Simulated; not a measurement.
# A run on CuO that went wrong

The input below was meant for crystalline CuO, with r2SCAN, plane waves and PAW.

```yaml
crystal:
  lattice:
    - [2.34465, -1.7134, 0.0]
    - [2.34465, 1.7134, 0.0]
    - [-0.86055, 0.0, 5.05944]
  atoms:
    - { symbol: Cu, position: [0.0032, 0.4968, 0.0], spin: 0.7 }
    - { symbol: Cu, position: [0.4968, 0.0032, 0.5], spin: 0.7 }
    - { symbol: O, position: [0.5714, 0.4056, 0.2537], spin: 0.35 }
    - { symbol: O, position: [0.4056, 0.5714, 0.7537], spin: 0.35 }
basis:
  ecutwfc: 90
kpoints:
  mp_grid: { grid: [16, 16, 8] }
hamiltonian:
  xc: r2scan
scf:
  occupations: { method: gaussian, width: 0.1 }
  max_iter: 59
output:
  forces: true
  stress: true
  eigenvalues: true
  populations: true
magnetization:
  spin_polarized: true
```

Command:

```bash
dft run input.yaml --threads 1 --pin off --max-ram 2560MiB --backend cpu --events-out ev --progress --plain --runs-dir out
```

Output, shortened (HF is the Harris–Foulkes energy, dr2 the density residual in eV):

```text
k-points: 554 of 2048 (time reversal used)
PAW frozen core: Cu, regenerated for the run's functional (the file was generated under x = pbe(κ = 0.804, μ = 0.2195), c = pbe(β = 0.0667))
PAW frozen core: O, regenerated for the run's functional (the file was generated under x = pbe(κ = 0.804, μ = 0.2195), c = pbe(β = 0.0667))
Initial density: superposition of atomic densities
Starting moments: Σ|m| = 2.1 μB on 4 of 4 sites
SCF iter   1: HF=-13582.069539 eV  Δρ=1.24e0 (↑1.24e0 ↓1.10e0) dr2=1.15e3  dr2_τ=4.72e0  dr2_m=1.92e0  M=0.428 μB ∫|m|=0.435 μB
SCF iter   2: HF=-13169.949195 eV  Δρ=8.26e-1 (↑8.26e-1 ↓7.23e-1) dr2=5.03e2  dr2_τ=1.89e1  dr2_m=1.13e0  M=0.251 μB ∫|m|=0.254 μB  κ⁻¹=1.0e0(r=1)
SCF iter   3: HF=-12774.336479 eV  Δρ=2.29e-1 (↑2.29e-1 ↓1.64e-1) dr2=4.60e1  dr2_τ=2.53e-1  dr2_m=4.77e-1  M=0.199 μB ∫|m|=0.200 μB  κ⁻¹=1.2e-2(r=2)
SCF iter   4: HF=-12746.985510 eV  Δρ=1.02e-1 (↑1.02e-1 ↓7.20e-2) dr2=1.15e1  dr2_τ=4.10e-2  dr2_m=2.16e-1  M=0.177 μB ∫|m|=0.178 μB  κ⁻¹=6.7e-4(r=3)
   ...
SCF iter  14: HF=-12748.068269 eV  Δρ=1.02e-6 (↑1.02e-6 ↓9.85e-7) dr2=2.86e-10  dr2_τ=2.36e-11  dr2_m=2.58e-10  M=0.000 μB ∫|m|=0.000 μB  κ⁻¹=1.0e-8(r=8)
SCF iter  15: HF=-12748.068269 eV  Δρ=4.25e-7 (↑4.15e-7 ↓4.25e-7) dr2=2.05e-11  dr2_τ=7.91e-13  dr2_m=5.24e-11  M=-0.000 μB ∫|m|=0.000 μB  κ⁻¹=5.3e-10(r=8)
SCF iter  16: F=-12748.068269 eV  HF=-12748.068269 eV  Δρ=6.71e-8 (↑6.03e-8 ↓6.71e-8) dr2=5.04e-13  dr2_τ=1.16e-13  dr2_m=1.23e-12  M=0.000 μB ∫|m|=0.000 μB
SCF 1 converged in 16 iterations: F = -12748.068269 eV  dr2 = 5.04e-13
WARN: the starting moments were not kept: the SCF closed with an absolute magnetisation of 7.1e-6 μB, where they sum to 2.1 μB in size (4 sites). That is at most 0.1 of that sum. Measured as dr2_m measures the in/out step, that magnetisation stands 9.2e-12 eV from none, at or under the dr2_threshold of 1.0e-7 eV: it is no larger than a step whose dr2_m would equal this threshold. The system may hold no moment …
this state was not tested for a lower state beside it, because the mixer in use, unlike msr1, does not test its closes by its own steps (another_mixer; see scf.mixing.algorithm and scf.lower_state_search)
SCF converged after 16 iterations
Magnetization: 0.0000 μB (25.0000 up, 25.0000 down)
Absolute magnetization: 0.0000 μB (∫|ρ↑−ρ↓|, with the PAW one-centre terms)
Per-site moments (μB) at R_I (Å): [(4.9191e-8, 0.7868), (4.9191e-8, 0.7868), (1.8802e-6, 0.7868), (1.8802e-6, 0.7868)]
Free energy (F): -12748.068269 eV
E sigma→0 (E₀):  -12748.063997 eV
Entropy (-TS):   -0.008544 eV (-2.136 meV/atom)
Fermi energy:    16.127823 eV
--- Forces (eV/Å), atoms counted from 1 ---
  atom   1  Cu    -0.99869618    -0.32015380     0.29184050
  atom   2  Cu    -0.99869618     0.32015380     0.29184050
  atom   3  O      1.00020578     6.44840116    -0.28979702
  atom   4  O      1.00020578    -6.44840116    -0.28979702
--- Stress (GPa, compression-positive) ---
     -334.975413       0.000000      20.002540
        0.000000    -237.427856       0.000000
       20.002540       0.000000    -298.774995
  P = ⅓ Tr σ = -290.3928 GPa (-2903.928 kbar)
```

Question: The run converged, but its numbers aren't those of the intended crystal and state. Why?

Answer: The fault is a cutoff far under the potentials' need. The plane waves can't represent the pseudo-wavefunctions. The cure is the recommended cutoff.

Fix (which also takes the iteration limit of the reference run):

```diff
 basis:
-  ecutwfc: 90
+  ecutwfc: 500
 scf:
-  max_iter: 59
```

With the mended input the run converges and gives a largest force of 0.801 eV/Å, a pressure of 0.14 GPa. The faulty run's energy lay 412 eV per atom higher. The faulty run also carried warnings: seeded moment not kept; stability check not made.

The mended run took 9.4 min on 1 thread of Oxide Virtual Turin-like Processor (Zen 5), with other jobs on the host, peak memory 1.5 GiB.